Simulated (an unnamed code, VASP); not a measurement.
# SiC (Moissanite): VASP beside the unnamed code, part 2 of 2

Aim: how closely do two programs agree when they are given the same cell, functional and k mesh? The structure shown comes from an earlier run, which isn't shown and may have moved the atoms alone.

VASP 6.6.1 and the unnamed code.

So far: The starting structure; the unnamed code: elastic constants, LDA.

**3. VASP: elastic constants, LDA**

Level of this step: LDA; plane waves and PAW (Si, C) (VASP).

The same cell, functional (in two slightly different forms), mesh and smearing now go to VASP, with its own data sets.

Lines of VASP's logs that name or quote its potential files are left out.

INCAR reads:

```
SYSTEM = SiC
PREC = Accurate
ENCUT = 600
EDIFF = 1E-08
NELM = 120
ISMEAR = 0
SIGMA = 0.02
LREAL = .FALSE.
ALGO = Normal
GGA = PW92
NBANDS = 36
LORBIT = 11
LWAVE = .FALSE.
LCHARG = .FALSE.
ISIF = 3
IBRION = 6
NFREE = 2
POTIM = 0.015
NSW = 1
LASPH = .TRUE.
GGA_COMPAT = .FALSE.
EFERMI = MIDGAP
KPAR = 2
```

POSCAR reads:

```
SiC
1.0
    3.0597136265      0.0000000000      0.0000000000
   -1.5298568133      2.6497897289      0.0000000000
    0.0000000000      0.0000000000     15.0078139649
Si C
6 6
Direct
    0.0000000000      0.0000000000      0.9997544225
    0.0000000000      0.0000000000      0.4997544225
    0.3333333333      0.6666666667      0.1665152301
    0.6666666667      0.3333333333      0.6665152301
    0.6666666667      0.3333333333      0.3329878601
    0.3333333333      0.6666666667      0.8329878601
    0.3333333333      0.6666666667      0.0415104985
    0.6666666667      0.3333333333      0.5415104985
    0.6666666667      0.3333333333      0.2079961381
    0.3333333333      0.6666666667      0.7079961381
    0.0000000000      0.0000000000      0.3743358508
    0.0000000000      0.0000000000      0.8743358508
```

KPOINTS reads:

```
Automatic mesh
0
Gamma
6 6 1
0 0 0
```

Potentials, in the order of the species: Si and C (LDA family, release 64).

Run with:

```bash
$ mpirun -np 2 vasp_std
```

Numbers of over 12 decimals in the logs are rounded to 6 here.

Log:

```text
[banner, memory and clock lines left out]
running    2 mpi-ranks, on    1 nodes
 distrk:  each k-point on    1 cores,    2 groups
 distr:  one band on    1 cores,    1 groups

 POSCAR found type information on POSCAR SiC
 POSCAR found :  2 types and      12 ions
|                                                                             |
|               ----> ADVICE to this user running VASP <----                  |
|                                                                             |
|     You enforced a specific xc type in the INCAR file but a different       |
|     [... a line on the potential file left out ...]
|     I HOPE YOU KNOW WHAT YOU ARE DOING!                                     |
|                                                                             |

 LDA part: xc-table for (Slater(with rela. corr.)+PW92), standard interpolation
 POSCAR, INCAR and KPOINTS ok, starting setup
 FFT: planning ... GRIDC
 FFT: planning ... GRID_SOFT
 FFT: planning ... GRID
 WAVECAR not read
 entering main loop
       N       E                     dE             d eps       ncg     rms          rms(c)
DAV:   1     0.130492124210E+03    0.13049E+03   -0.23621E+04   504   0.134E+03
DAV:   2    -0.995207044597E+02   -0.23001E+03   -0.21523E+03   664   0.225E+02
DAV:   3    -0.112338261838E+03   -0.12818E+02   -0.12711E+02   668   0.496E+01
DAV:   4    -0.112548051731E+03   -0.20979E+00   -0.20924E+00   640   0.734E+00
DAV:   5    -0.112552511005E+03   -0.44593E-02   -0.44572E-02   648   0.103E+00    0.227E+01
DAV:   6    -0.100423248948E+03    0.12129E+02   -0.35935E+01   624   0.221E+01    0.104E+01
DAV:   7    -0.100028370836E+03    0.39488E+00   -0.36253E+00   672   0.727E+00    0.409E+00
DAV:   8    -0.999240786682E+02    0.10429E+00   -0.24096E-01   608   0.193E+00    0.144E+00
DAV:   9    -0.999053625518E+02    0.18716E-01   -0.35104E-02   632   0.821E-01    0.177E-01
DAV:  10    -0.999055120099E+02   -0.14946E-03   -0.17130E-03   604   0.193E-01    0.958E-02
DAV:  11    -0.999055282614E+02   -0.16251E-04   -0.54999E-05   656   0.408E-02    0.282E-02
DAV:  12    -0.999055183454E+02    0.99160E-05   -0.20654E-05   620   0.182E-02    0.125E-02
DAV:  13    -0.999055172141E+02    0.11313E-05   -0.45278E-06   640   0.811E-03    0.224E-03
DAV:  14    -0.999055172242E+02   -0.10081E-07   -0.19013E-07   648   0.231E-03    0.114E-03
DAV:  15    -0.999055172264E+02   -0.22337E-08   -0.23204E-08   456   0.660E-04
   1 F= -.99905517E+02 E0= -.99905517E+02  d E =0.000000E+00
[... from here on, the cycles between the ionic steps are left out ...]
   2 F= -.99858667E+02 E0= -.99858667E+02  d E =0.000000E+00
   3 F= -.99856268E+02 E0= -.99856268E+02  d E =0.000000E+00
  29 F= -.99902339E+02 E0= -.99902339E+02  d E =0.000000E+00
  30 F= -.99903234E+02 E0= -.99903234E+02  d E =0.000000E+00
  31 F= -.99903234E+02 E0= -.99903234E+02  d E =0.000000E+00
  32 F= -.99902260E+02 E0= -.99902260E+02  d E =0.000000E+00
  33 F= -.99902365E+02 E0= -.99902365E+02  d E =0.000000E+00
  34 F= -.99903266E+02 E0= -.99903266E+02  d E =0.000000E+00
  35 F= -.99903266E+02 E0= -.99903266E+02  d E =0.000000E+00
  36 F= -.99902307E+02 E0= -.99902307E+02  d E =0.000000E+00
 Finite differences progress:
  Degree of freedom:  18/ 18
  Displacement:        1/  2
  Total:              35/ 36
 bond charge predicted
       N       E                     dE             d eps       ncg     rms          rms(c)
DAV:   1    -0.999068334871E+02   -0.45261E-02   -0.21390E+00   524   0.723E+00    0.432E-01
DAV:   2    -0.999031211672E+02    0.37123E-02   -0.19689E-02   640   0.915E-01    0.158E-01
DAV:   3    -0.999023242357E+02    0.79693E-03   -0.34981E-03   648   0.427E-01    0.646E-02
DAV:   4    -0.999024134687E+02   -0.89233E-04   -0.17249E-03   616   0.198E-01    0.538E-02
DAV:   5    -0.999024045264E+02    0.89423E-05   -0.43520E-05   664   0.352E-02    0.335E-02
DAV:   6    -0.999023991022E+02    0.54241E-05   -0.32260E-05   604   0.262E-02    0.906E-03
DAV:   7    -0.999023981119E+02    0.99035E-06   -0.32324E-06   680   0.109E-02    0.386E-03
DAV:   8    -0.999023980186E+02    0.93260E-07   -0.19850E-06   604   0.570E-03    0.153E-03
DAV:   9    -0.999023980147E+02    0.39518E-08   -0.70867E-08   648   0.172E-03
  37 F= -.99902398E+02 E0= -.99902398E+02  d E =0.000000E+00
 Finite differences progress:
  Degree of freedom:  18/ 18
  Displacement:        2/  2
  Total:              36/ 36
```

OUTCAR, selected parts (step 3):

```text
ion  position               nearest neighbor table
   1  0.000  0.000  1.000-   7 1.87   7 1.87   7 1.87  12 1.88   3 3.06   3 3.06   3 3.06   6 3.06
                             6 3.06   6 3.06
   2  0.000  0.000  0.500-   8 1.87   8 1.87   8 1.87  11 1.88   4 3.06   4 3.06   4 3.06   5 3.06
                             5 3.06   5 3.06
   3  0.333  0.667  0.167-   9 1.87   9 1.87   9 1.87   7 1.88   5 3.06   5 3.06   5 3.06   1 3.06
                             1 3.06   1 3.06
   4  0.667  0.333  0.667-  10 1.87  10 1.87  10 1.87   8 1.88   6 3.06   6 3.06   6 3.06   2 3.06
                             2 3.06   2 3.06
   5  0.667  0.333  0.333-  11 1.87  11 1.87  11 1.87   9 1.88   3 3.06   3 3.06   3 3.06   2 3.06
                             2 3.06   2 3.06
   6  0.333  0.667  0.833-  12 1.87  12 1.87  12 1.87  10 1.88   4 3.06   4 3.06   4 3.06   1 3.06
                             1 3.06   1 3.06
   7  0.333  0.667  0.042-   1 1.87   1 1.87   1 1.87   3 1.88
   8  0.667  0.333  0.542-   2 1.87   2 1.87   2 1.87   4 1.88
   9  0.667  0.333  0.208-   3 1.87   3 1.87   3 1.87   5 1.88
  10  0.333  0.667  0.708-   4 1.87   4 1.87   4 1.87   6 1.88
  11  0.000  0.000  0.374-   5 1.87   5 1.87   5 1.87   2 1.88
  12  0.000  0.000  0.874-   6 1.87   6 1.87   6 1.87   1 1.88

  LATTYP: Found a hexagonal cell.
 ALAT       =     3.0597136265
 C/A-ratio  =     4.9049734050

 Subroutine GETGRP returns: Found 12 space group operations
 (whereof  6 operations were pure point group operations)

The static configuration has the point symmetry C_3v.
 The point group associated with its full space group is C_6v.

 Found      7 irreducible k-points:

   k-points           NKPTS =      7   k-points in BZ     NKDIM =      7   number of bands    NBANDS=     36

   dimension x,y,z NGX =    24 NGY =   24 NGZ =  120
   dimension x,y,z NGXF=    48 NGYF=   48 NGZF=  240

   ENCUT  =  600.0 eV  44.10 Ry    6.64 a.u.   6.11  6.11 29.97*2*pi/ulx,y,z

   NELECT =      48.0000    total number of electrons

 k-points in reciprocal lattice and weights: Automatic mesh
   0.00000000  0.00000000  0.00000000       0.028
   0.16666667 -0.00000000  0.00000000       0.167
   0.33333333 -0.00000000  0.00000000       0.167
   0.50000000 -0.00000000  0.00000000       0.083
   0.16666667  0.16666667  0.00000000       0.167
   0.33333333  0.16666667  0.00000000       0.333
   0.33333333  0.33333333  0.00000000       0.056

 average (electrostatic) potential at core
       1 -81.6891       2 -81.7565       3 -81.6144       4 -81.6781       5 -81.6179
       6 -81.6399       7 -48.7640       8 -48.8310       9 -48.6755      10 -48.7407
      11 -48.7237      12 -48.7100

 E-fermi :   9.3224

 k-point     1 :       0.0000    0.0000    0.0000
  band No.  band energies     occupation
    ...
     20       8.0151      2.00000
     21       8.0151      2.00000
     22       8.3230      2.00000
     23       8.3344      2.00000
     24       8.3344      2.00000
     25      13.6447      0.00000
     26      13.8101      0.00000
     27      14.2390      0.00000
     28      14.7572      0.00000
     29      14.9233      0.00000
    ...

 k-point     2 :       0.1667   -0.0000    0.0000
  band No.  band energies     occupation
    ...
     20       7.0000      2.00000
     21       7.5689      2.00000
     22       7.5983      2.00000
     23       8.0152      2.00000
     24       8.1007      2.00000
     25      13.0451      0.00000
     26      13.4431      0.00000
     27      13.5314      0.00000
     28      14.2318      0.00000
     29      14.7419      0.00000
    ...

 k-point     3 :       0.3333   -0.0000    0.0000
  band No.  band energies     occupation
    ...
     20       6.6000      2.00000
     21       6.8147      2.00000
     22       6.8589      2.00000
     23       7.2657      2.00000
     24       7.5085      2.00000
     25      11.1141      0.00000
     26      11.2040      0.00000
     27      12.0450      0.00000
     28      12.6334      0.00000
     29      13.6152      0.00000
    ...

   2 f  =   28.186406 THz   177.100414 2PiTHz  940.197311 cm-1   116.569557 meV
             X         Y         Z           dx          dy          dz
      0.000000  0.000000 15.004128     0.000000   -0.000000    0.270580
      0.000000  0.000000  7.500221    -0.000000   -0.000000   -0.270580
     -0.000000  1.766526  2.499030     0.000000    0.000000    0.026186
      1.529857  0.883263 10.002937    -0.000000   -0.000000   -0.026186
      1.529857  0.883263  4.997420    -0.000000   -0.000000   -0.254745
     -0.000000  1.766526 12.501327     0.000000   -0.000000    0.254745
     -0.000000  1.766526  0.622982    -0.000000    0.000000   -0.312758
      1.529857  0.883263  8.126889     0.000000    0.000000    0.312758
      1.529857  0.883263  3.121567    -0.000000   -0.000000    0.204090
     -0.000000  1.766526 10.625474     0.000000    0.000000   -0.204090
      0.000000  0.000000  5.617963     0.000000    0.000000    0.470888
      0.000000  0.000000 13.121870    -0.000000    0.000000   -0.470888

   3 f  =   26.678719 THz   167.627336 2PiTHz  889.906279 cm-1   110.334267 meV
             X         Y         Z           dx          dy          dz
      0.000000  0.000000 15.004128     0.000000   -0.000000    0.142903
      0.000000  0.000000  7.500221     0.000000    0.000000    0.142903
     -0.000000  1.766526  2.499030     0.000000    0.000000    0.106058
      1.529857  0.883263 10.002937     0.000000   -0.000000    0.106058
      1.529857  0.883263  4.997420     0.000000    0.000000   -0.237470
     -0.000000  1.766526 12.501327     0.000000   -0.000000   -0.237470
     -0.000000  1.766526  0.622982    -0.000000    0.000000   -0.529543
      1.529857  0.883263  8.126889    -0.000000    0.000000   -0.529543
      1.529857  0.883263  3.121567    -0.000000   -0.000000    0.271221
     -0.000000  1.766526 10.625474    -0.000000    0.000000    0.271221
      0.000000  0.000000  5.617963     0.000000   -0.000000    0.240753
      0.000000  0.000000 13.121870    -0.000000    0.000000    0.240753

   4 f  =   26.543207 THz   166.775887 2PiTHz  885.386078 cm-1   109.773834 meV
             X         Y         Z           dx          dy          dz
      0.000000  0.000000 15.004128     0.000000    0.000000   -0.192445
      0.000000  0.000000  7.500221    -0.000000   -0.000000   -0.192445
     -0.000000  1.766526  2.499030    -0.000000   -0.000000    0.227570
      1.529857  0.883263 10.002937    -0.000000    0.000000    0.227570
      1.529857  0.883263  4.997420    -0.000000   -0.000000   -0.017737
     -0.000000  1.766526 12.501327     0.000000    0.000000   -0.017737
     -0.000000  1.766526  0.622982    -0.000000    0.000000   -0.025146
      1.529857  0.883263  8.126889     0.000000    0.000000   -0.025146
      1.529857  0.883263  3.121567     0.000000    0.000000   -0.453605
     -0.000000  1.766526 10.625474     0.000000   -0.000000   -0.453605
      0.000000  0.000000  5.617963     0.000000    0.000000    0.452186
      0.000000  0.000000 13.121870    -0.000000   -0.000000    0.452186

   5 f  =   25.163845 THz   158.109103 2PiTHz  839.375527 cm-1   104.069255 meV
             X         Y         Z           dx          dy          dz
      0.000000  0.000000 15.004128     0.000000   -0.000000   -0.006914
      0.000000  0.000000  7.500221     0.000000    0.000000    0.006914
     -0.000000  1.766526  2.499030     0.000000    0.000000   -0.011049
      1.529857  0.883263 10.002937     0.000000    0.000000    0.011049
      1.529857  0.883263  4.997420     0.000000    0.000000    0.010734
     -0.000000  1.766526 12.501327     0.000000   -0.000000   -0.010734
     -0.000000  1.766526  0.622982    -0.000000   -0.000000   -0.391993
      1.529857  0.883263  8.126889    -0.000000   -0.000000    0.391993
      1.529857  0.883263  3.121567    -0.000000   -0.000000    0.405835
     -0.000000  1.766526 10.625474    -0.000000    0.000000   -0.405835
      0.000000  0.000000  5.617963    -0.000000   -0.000000   -0.425857
      0.000000  0.000000 13.121870    -0.000000    0.000000    0.425857

   6 f  =   23.956783 THz   150.524908 2PiTHz  799.112269 cm-1    99.077249 meV
             X         Y         Z           dx          dy          dz
      0.000000  0.000000 15.004128     0.092393   -0.209270   -0.000000
      0.000000  0.000000  7.500221     0.092393   -0.209270   -0.000000
     -0.000000  1.766526  2.499030     0.090671   -0.205369   -0.000000
      1.529857  0.883263 10.002937     0.090671   -0.205369   -0.000000
      1.529857  0.883263  4.997420     0.087580   -0.198369   -0.000000
     -0.000000  1.766526 12.501327     0.087580   -0.198369   -0.000000
     -0.000000  1.766526  0.622982    -0.142871    0.323603    0.000000
      1.529857  0.883263  8.126889    -0.142871    0.323603    0.000000
      1.529857  0.883263  3.121567    -0.138655    0.314053    0.000000
     -0.000000  1.766526 10.625474    -0.138655    0.314053    0.000000
      0.000000  0.000000  5.617963    -0.132280    0.299613   -0.000000
      0.000000  0.000000 13.121870    -0.132280    0.299613    0.000000

   7 f  =   23.956783 THz   150.524908 2PiTHz  799.112269 cm-1    99.077249 meV
             X         Y         Z           dx          dy          dz
      0.000000  0.000000 15.004128    -0.209270   -0.092393    0.000000
      0.000000  0.000000  7.500221    -0.209270   -0.092393    0.000000
     -0.000000  1.766526  2.499030    -0.205369   -0.090671   -0.000000
      1.529857  0.883263 10.002937    -0.205369   -0.090671    0.000000
      1.529857  0.883263  4.997420    -0.198369   -0.087580    0.000000
     -0.000000  1.766526 12.501327    -0.198369   -0.087580    0.000000
     -0.000000  1.766526  0.622982     0.323603    0.142871   -0.000000
      1.529857  0.883263  8.126889     0.323603    0.142871   -0.000000
      1.529857  0.883263  3.121567     0.314053    0.138655    0.000000
     -0.000000  1.766526 10.625474     0.314053    0.138655   -0.000000
      0.000000  0.000000  5.617963     0.299613    0.132280   -0.000000
      0.000000  0.000000 13.121870     0.299613    0.132280   -0.000000

   8 f  =   23.760680 THz   149.292758 2PiTHz  792.570988 cm-1    98.266234 meV
             X         Y         Z           dx          dy          dz
      0.000000  0.000000 15.004128     0.116612   -0.264130   -0.000000
      0.000000  0.000000  7.500221    -0.116612    0.264130   -0.000000
     -0.000000  1.766526  2.499030     0.034250   -0.077577   -0.000000
      1.529857  0.883263 10.002937    -0.034250    0.077577   -0.000000
      1.529857  0.883263  4.997420    -0.091592    0.207459   -0.000000
     -0.000000  1.766526 12.501327     0.091592   -0.207459   -0.000000
     -0.000000  1.766526  0.622982    -0.177840    0.402815    0.000000
      1.529857  0.883263  8.126889     0.177840   -0.402815    0.000000
      1.529857  0.883263  3.121567    -0.032789    0.074267    0.000000
    [... 421 further lines ...]
      0.000000  0.000000  5.617963    -0.207597    0.082663    0.000000
      0.000000  0.000000 13.121870    -0.207597    0.082663    0.000000

 ELASTIC MODULI CONTR FROM IONIC RELAXATION (kBar)
 Direction    XX          YY          ZZ          XY          YZ          ZX
 --------------------------------------------------------------------------------
 XX        -501.7128    288.2378    211.5846      0.0000     -0.0000      0.0000
 YY         288.2378   -501.7128    211.5846      0.0000      0.0000     -0.0000
 ZZ         211.5846    211.5846   -420.2916     -0.0000      0.0000      0.0000
 XY           0.0000      0.0000     -0.0000   -394.9753      0.0000     -0.0000
 YZ          -0.0000      0.0000      0.0000      0.0000   -118.9357      0.0000
 ZX           0.0000     -0.0000      0.0000     -0.0000      0.0000   -118.9357
 --------------------------------------------------------------------------------

 TOTAL ELASTIC MODULI (kBar)
 Direction    XX          YY          ZZ          XY          YZ          ZX
 --------------------------------------------------------------------------------
 XX        5118.4624   1193.2289    587.8026     -0.0000     -0.0000      0.0000
 YY        1193.2289   5118.4624    587.8026     -0.0000      0.0000     -0.0000
 ZZ         587.8026    587.8026   5670.4113     -0.0000      0.0000      0.0000
 XY          -0.0000     -0.0000     -0.0000   1962.6168      0.0000     -0.0000
 YZ          -0.0000      0.0000      0.0000      0.0000   1646.6986     -0.0000
 ZX           0.0000     -0.0000      0.0000     -0.0000     -0.0000   1646.6986
 --------------------------------------------------------------------------------

 total charge
# of ion       s       p       d       tot
------------------------------------------
    1        0.714   0.994   0.000   1.708
    2        0.714   0.994   0.000   1.708
    3        0.714   0.998   0.000   1.712
    4        0.714   0.998   0.000   1.712
    5        0.715   0.997   0.000   1.712
    6        0.715   0.997   0.000   1.712
    7        0.828   1.731   0.000   2.560
    8        0.828   1.731   0.000   2.560
    9        0.828   1.733   0.000   2.561
   10        0.828   1.733   0.000   2.561
   11        0.829   1.733   0.000   2.562
   12        0.829   1.733   0.000   2.562
--------------------------------------------------
tot          9.257  16.373   0.000  25.630

[... 3 further parts left out ...]
```

CONTCAR:

```
SiC
   1.00000000000000
     3.0597136264999998    0.0000000000000000    0.0000000000000000
    -1.5298568132999999    2.6497897289000001    0.0000000000000000
     0.0000000000000000    0.0000000000000000   15.0078139649000004
  Si              C
     6     6
Direct
     0.0000000000000000    0.0000000000000000    0.9997544224999970
     0.0000000000000000    0.0000000000000000    0.4997544224999970
     0.3333333332999970    0.6666666667000030    0.1665152301000035
     0.6666666667000030    0.3333333332999970    0.6665152301000035
     0.6666666667000030    0.3333333332999970    0.3329878600999976
     0.3333333332999970    0.6666666667000030    0.8329878600999976
     0.3333333332999970    0.6666666667000030    0.0415104985000028
     0.6666666667000030    0.3333333332999970    0.5415104985000028
     0.6666666667000030    0.3333333332999970    0.2079961381000004
     0.3333333332999970    0.6666666667000030    0.7079961381000004
     0.0000000000000000    0.0000000000000000    0.3733363714597669
     0.0000000000000000    0.0000000000000000    0.8743358508000014
```

Levels, forces or a CONTCAR printed for this step are those of its last displaced cell, not of the structure at rest.

**4. Comparison**

Known differences besides the potentials themselves: the cutoff is 420 eV in the unnamed code and 600 eV in VASP; VASP's log shows a relativistic correction to its local exchange, the unnamed code's none; VASP takes each elastic constant from one size of strain, the unnamed code from those that its log lists. Total energies have different zeros and are not compared.

Both answers:

```tsv
quantity	unnamed code	VASP	difference
C11 (GPa)	512.0	511.9	+0.02 %
C22 (GPa)	512.0	511.9	+0.02 %
C33 (GPa)	563.6	567.0	-0.60 %
C12 (GPa)	120.4	119.3	+0.93 %
C13 (GPa)	60.3	58.8	+2.61 %
C23 (GPa)	60.3	58.8	+2.61 %
C44 (GPa)	164.2	164.7	-0.28 %
C55 (GPa)	164.2	164.7	-0.28 %
C66 (GPa)	195.8	196.3	-0.25 %
```

**5. What came out**

| Property | Result |
| --- | --- |
| difference in C13 (elastic constants, LDA) | 2.6 % |

**Reading.** The difference in C13 is 2.6 % (elastic constants, LDA), within the 5 % picked in this series as the mark of a large difference. Such differences can come from data sets, numerical settings and the points named under the comparisons, not from the functional's error against experiment.

[Lines on the potential files, build, host, timing and source positions are cut from VASP's logs without a mark.]

[Logs are printed without paths, hosts, clocks, repeated set-up lines and the standing remarks that a program may print on its own settings, such as how far it seeks lower states.]

[Hosts, paths, dates, database ids (printed as entryN), source tags and the programs' standing remarks are cut or masked in the printed files.]

[VASP runs that did not converge can be left out without a line of their own.]
